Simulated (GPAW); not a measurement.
# TePb (Fm-3m) in GPAW: a series of runs

The runs below take TePb through equation of state, with SCAN+D3(BJ), TASK.

Everything below comes from runs of GPAW 26.7.0. Logs are shortened: lines on timing, memory, paths and dates and some standing lists are left out, and cuts for length are marked. The log counts tension as positive stress, the text compression.

## (1) The crystal as given

The structure is cubic, space group Fm-3m (No. 225). Conventional cell: a = 6.462 Å, b = 6.462 Å, c = 6.462 Å, α = 90.00°, β = 90.00°, γ = 90.00°. Pb (site symmetry m-3m) has 6 Te at 3.23 Å as nearest neighbours. Te (site symmetry m-3m) is surrounded by 6 Pb at 3.23 Å.

## (2) Equation of state, SCAN+D3(BJ)

run.py

```python
from ase.calculators.mixing import SumCalculator
from ase.eos import EquationOfState
from ase.io import Trajectory, read
from ase.units import GPa
from dftd3.ase import DFTD3
from gpaw import GPAW, PW

atoms = read('TePb.cif')

traj = Trajectory('eos.traj', 'w')
volumes, energies = [], []
for x in [0.94, 0.96, 0.98, 1.0, 1.02, 1.04, 1.06]:
    a = atoms.copy()
    a.set_cell(atoms.cell * x**(1 / 3), scale_atoms=True)
    calc = GPAW(mode=PW(600),
                xc='MGGA_X_SCAN+MGGA_C_SCAN',
                kpts={'size': (6, 6, 6), 'gamma': True},
                occupations={'name': 'fermi-dirac', 'width': 0.05},
                nbands=19,
                convergence={'density': 1e-05, 'energy': 1e-05},
                maxiter=150,
                txt=f'eos-{x:.2f}.txt')
    a.calc = SumCalculator([calc, DFTD3(method='scan', damping='d3bj')])
    energies.append(a.get_potential_energy())
    volumes.append(a.get_volume())
    p = -a.get_stress()[:3].mean() / GPa
    calc.write(f'eos-{x:.2f}.gpw')
    traj.write(a)
    print(f'{x:.2f} {volumes[-1]:10.4f} A^3 {energies[-1]:14.6f} eV {p:9.3f} GPa', flush=True)

v0, e0, B = EquationOfState(volumes, energies, eos='birchmurnaghan').fit()
print(f'V0 = {v0:.4f} A^3, E0 = {e0:.6f} eV, B0 = {B / GPa:.2f} GPa')
```

TePb.cif

```cif
data_TePb
_cell_length_a 4.56932402
_cell_length_b 4.56932402
_cell_length_c 4.56932402
_cell_angle_alpha 60.00000000
_cell_angle_beta 60.00000000
_cell_angle_gamma 60.00000000
_space_group_name_H-M_alt 'P1'
_space_group_name_Hall 'P 1'
_space_group_IT_number 1
loop_
_space_group_symop_operation_xyz
'x,y,z'
loop_
_atom_site_label
_atom_site_type_symbol
_atom_site_symmetry_multiplicity
_atom_site_Wyckoff_symbol
_atom_site_fract_x
_atom_site_fract_y
_atom_site_fract_z
_atom_site_occupancy
Pb1 Pb 1 a 0.0000000000 0.0000000000 0.0000000000 1
Te1 Te 1 a 0.5000000000 0.5000000000 0.5000000000 1
```

Potentials or basis: GPAW PAW data sets (gpaw-data 1.2.1), pw.

Launch:

```
> OMP_NUM_THREADS=1 python run.py
```

Output:

```text
__  _  _
 | _ |_)|_||  |
 |__||  | ||/\| - 26.7.0

Input parameters:
  mode=PW(ecut=600.0),
  convergence={'density': 1e-05, 'energy': 1e-05},
  kpts=MonkhorstPack(size=(6, 6, 6), gamma=True),
  maxiter=150,
  nbands=19,
  occupations=Occupations(name='fermi-dirac', width=0.05),
  xc=XC(name='MGGA_X_SCAN+MGGA_C_SCAN')

Diagonalizing LCAO Hamiltonian
Converting LCAO to pw mode

                    Te

       Pb

Atoms  # Å, Bohr magnetons
|   | symbol |        x |        y |        z |    initial magnetic moments |
|---|--------|----------|----------|----------|-----------------------------|
| 0 |     Pb | 0.000000 | 0.000000 | 0.000000 | ( 0.0000,  0.0000,  0.0000) |
| 1 |     Te | 4.476046 | 2.584247 | 1.827338 | ( 0.0000,  0.0000,  0.0000) |

Unit cell  # Å
| periodic |        x |        y |        z |  lengths |    angles |
|----------|----------|----------|----------|----------|-----------|
|      yes | 4.476046 | 0.000000 | 0.000000 | 4.476046 | 60.000000 |
|      yes | 2.238023 | 3.876370 | 0.000000 | 4.476046 | 60.000000 |
|      yes | 2.238023 | 1.292123 | 3.654677 | 4.476046 | 60.000000 |

Number of symmetries: 48
[... 51 lines left out ...]

BZ-sampling:
  Number of BZ points: 216
  Number of IBZ points: 16

  Monkhorst-Pack size: [6, 6, 6]
  Monkhorst-Pack shift: [0.08333333333333333, 0.08333333333333333, 0.08333333333333333]

K-points  # in reciprocal-cell coordinates
|     |                                coordinates |     weight |
|-----|--------------------------------------------|------------|
|   0 | (  0.00000000,   0.00000000,   0.00000000) | 0.00462963 |
|   1 | (  0.16666667,   0.16666667,   0.00000000) | 0.02777778 |
|   2 | (  0.16666667,   0.16666667,   0.16666667) | 0.03703704 |
|   3 | (  0.33333333,   0.16666667,   0.16666667) | 0.05555556 |
|   4 | (  0.33333333,   0.33333333,  -0.33333333) | 0.05555556 |
|   5 | (  0.33333333,   0.33333333,   0.00000000) | 0.02777778 |
|   6 | (  0.33333333,   0.33333333,   0.16666667) | 0.11111111 |
|   7 | (  0.33333333,   0.33333333,   0.33333333) | 0.03703704 |
|   8 | (  0.50000000,   0.33333333,  -0.33333333) | 0.11111111 |
|   9 | (  0.50000000,   0.33333333,  -0.16666667) | 0.05555556 |
| ... |                                            |            |
|  15 | (  0.50000000,   0.50000000,   0.50000000) | 0.01851852 |

Plane wave coefficients: 2138
Cutoff: 600.0 eV

Spin-components: 1 (collinear spins)
Bands:           19
Projectors:      11
Spin-degeneracy: 2
Datatype:        complex128

Parallelization:
  kpt:    1
  domain: 1
  band:   1

Density:
  Valence electrons: 20.0
  Components: 1
  Grid points: [27 27 27]
  Charge: 0.0  # |e|

Potential:
  Grid points: [27 27 27]

species:
  Pb:
    name:    Lead
    Z:       82.0
    valence: 14
    core:    68
    charge:  0.0  # [|e|]
    compensation charges:
      type: gauss
      rc: 0.38  # [Å]
      lmax: 2
    cutoffs:
      filter: 2.36  # [Å]
      core: 2.43  # [Å]
    projectors
    | kind |    occ | energy [eV] | rcut [Å] |
    |------|--------|-------------|----------|
    |   6s |  2.000 |     -11.969 |    1.259 |
    |   6p |  2.000 |      -3.506 |    1.275 |
    |   5d | 10.000 |     -21.211 |    1.217 |
    |    s |        |      15.243 |    1.259 |
    |    p |        |      23.705 |    1.275 |
    |    d |        |       6.001 |    1.217 |

    Using partial waves for Pb as LCAO basis

  Te:
    name:    Tellurium
    Z:       52.0
    valence: 6
    core:    46
    charge:  0.0  # [|e|]
    compensation charges:
      type: gauss
      rc: 0.36  # [Å]
      lmax: 2
    cutoffs:
      filter: 2.09  # [Å]
      core: 3.17  # [Å]
    projectors
    | kind |    occ | energy [eV] | rcut [Å] |
    |------|--------|-------------|----------|
    |   5s |  2.000 |     -15.089 |    1.180 |
    |   5p |  4.000 |      -5.955 |    1.196 |
    |    s |        |      12.123 |    1.180 |
    |    p |        |      21.256 |    1.196 |
    |    d |        |       0.000 |    1.238 |

    Using partial waves for Te as LCAO basis

Reference energy: -752065.146798  # eV

eigensolver:
  PPCG
  Converge bands: occupied
  niter=2

density mixing:
  MSR1-Mixer
  Pratt-step length: 0.05
  Maximum mixing coefficient: 0.75
  Old densities: 10
  SVD Regularization: 0.005
  Good broyden scale: 1.0
  Trust region scale: 1.0
  Backstep threshold: 4.0
  History deletion threshold: 6.0
  Fourier metric: weight=20.0, sigma=0.015

occupation numbers:
  Fermi-Dirac:
    width: 0.0500  # eV

poisson solver:
  ecut: 4800.0  # eV

xc functional:
  name: MGGA_X_SCAN+MGGA_C_SCAN with 2 nearest neighbor stencil

convergence criteria:
- Maximum integral of absolute [dens]ity change: 1e-05 electrons / valence electron
- Maximum [total energy] change in last 3 cyles: 1e-05 eV / valence electron
- Maximum integral of absolute [eigenst]ate change: 4e-08 eV^2 / valence electron
maximum number of iterations: 150

SCF iterations
|iter     | |      energy | eigst |  dens |
|---------|-|-------------|-------|-------|
|iter:   1| |  -78.363740 | -0.05 |       |
|iter:   2| |  -76.205879 | -0.93 | -1.44 |
|iter:   3| |  -76.151940 | -1.78 | -1.44 |
|iter:   4| |  -76.150934 | -2.69 | -1.84 |
|iter:   5| |  -76.156635 | -2.78 | -2.00 |
|iter:   6| |  -76.156183 | -4.10 | -2.32 |
|iter:   7| |  -76.156505 | -4.86 | -2.79 |
|iter:   8| |  -76.156560 | -5.29 | -3.18 |
|iter:   9| |  -76.156566c| -6.04 | -3.70 |
|iter:  10| |  -76.156566c| -6.89 | -4.11 |
|iter:  11| |  -76.156566c| -7.89c| -5.01c|

Converged in 11 steps
Energy contributions relative to reference atoms: (reference = -752065.146798)

Energy contributions:
  Kinetic:          22.802054
  Coulomb:         -21.504937
  Zero:             -0.318958
  External:          0.000000
  Xc:              -77.134708
  Entropy:          -0.000035
  Spinorbit:         0.000000
  ----------------------------
  Free energy:     -76.156584
  Extrapolated:    -76.156566

dipole moment: (-37.724275, -21.780120, -15.400871)  # |e|*Ang

Fermi level: 6.706
Eigenvalues  # (at kpt = [0.000, 0.000, 0.000])
| band index |      eig [eV] | occ [0-2] |
|------------|---------------|-----------|
|          0 |       -10.984 |     2.000 |
|        ... |               |           |
|          2 |       -10.941 |     2.000 |
|          3 |       -10.941 |     2.000 |
|          4 |       -10.941 |     2.000 |
|          5 |        -6.784 |     2.000 |
|          6 |         0.657 |     2.000 |
|          7 |         4.550 |     2.000 |
[... 9 lines left out ...]
|         17 |        14.791 |     0.000 |
|         18 |        14.884 |     0.000 |

Gap: 0.671 eV
Transition (v -> c):
  (s=0, k=15, n=9, [0.50, 0.50, 0.50]) -> (s=0, k=15, n=10, [0.50, 0.50, 0.50])
No difference between direct/indirect transitions

Stress tensor  # eV/Ang^3
|         x |         y |         z |
|-----------|-----------|-----------|
| -0.022604 |  0.000000 |  0.000000 |
|  0.000000 | -0.022604 |  0.000000 |
|  0.000000 |  0.000000 | -0.022604 |

# Writing to eos-0.94.gpw (mode='')
```

Wall time 7.1 min (1 thread of Arm Neoverse V1, shared host); peak memory 1.1 GiB.

What came out:

* Equilibrium volume: 33.73 Å³/atom (rough: see the caveat)
* Bulk modulus: 43 GPa (rough)

Energy against volume, from the lowest point:
```
volume (Å³/atom)  energy (meV/atom)
          31.706              18.08
          32.380               7.73
          33.055               1.86
          33.730               0.00
          34.404               1.74
          35.079               6.74
          35.753              14.54
```

Caveat: the PAW data sets were made with another functional, which shifts forces and pressure a little. The run has no spin-orbit coupling, so splittings on Pb, Te are missing.

## (3) Equation of state, TASK

Edit run.py of step 2 so:

```diff
@@ -1,9 +1,15 @@
-from ase.calculators.mixing import SumCalculator
 from ase.eos import EquationOfState
-from ase.io import Trajectory, read
+from ase.io import Trajectory
+from ase.spacegroup import crystal
 from ase.units import GPa
-from dftd3.ase import DFTD3
 from gpaw import GPAW, PW
 
-atoms = read('TePb.cif')
+# Pb 4a
+# Te 4b
+atoms = crystal(['Pb', 'Te'],
+                basis=[[0.0, 0.0, 0.0],
+                       [0.5, 0.0, 0.0]],
+                spacegroup=225, setting=1,  # Fm-3m
+                cellpar=[6.462, 6.462, 6.462, 90.0, 90.0, 90.0],
+                primitive_cell=True)
 
@@ -15,3 +21,3 @@
     calc = GPAW(mode=PW(600),
-                xc='MGGA_X_SCAN+MGGA_C_SCAN',
+                xc='MGGA_X_TASK+LDA_C_PW',
                 kpts={'size': (6, 6, 6), 'gamma': True},
@@ -22,4 +28,4 @@
                 txt=f'eos-{x:.2f}.txt')
-    a.calc = SumCalculator([calc, DFTD3(method='scan', damping='d3bj')])
-    energies.append(a.get_potential_energy())
+    a.calc = calc
+    energies.append(a.get_potential_energy(force_consistent=True))
     volumes.append(a.get_volume())
```

Potentials or basis: GPAW PAW data sets (gpaw-data 1.2.1), pw.

Launch:

```
> OMP_NUM_THREADS=1 python run.py
```

Wall time 12 min (1 thread of Arm Neoverse V1, shared host); peak memory 1 GiB.

The run converged. Its results:

| Item | Value |
| --- | --- |
| Equilibrium volume | outside the volumes run |

Energy against volume, from the lowest point:
```
volume (Å³/atom)  energy (meV/atom)
          31.706             168.88
          32.380             128.25
          33.055              93.28
          33.730              63.44
          34.404              38.22
          35.079              17.20
          35.753               0.00
```

Caveat: the PAW data sets were made with another functional, which shifts forces and pressure a little. Spin-orbit coupling is left out, which matters for the levels of Pb, Te.
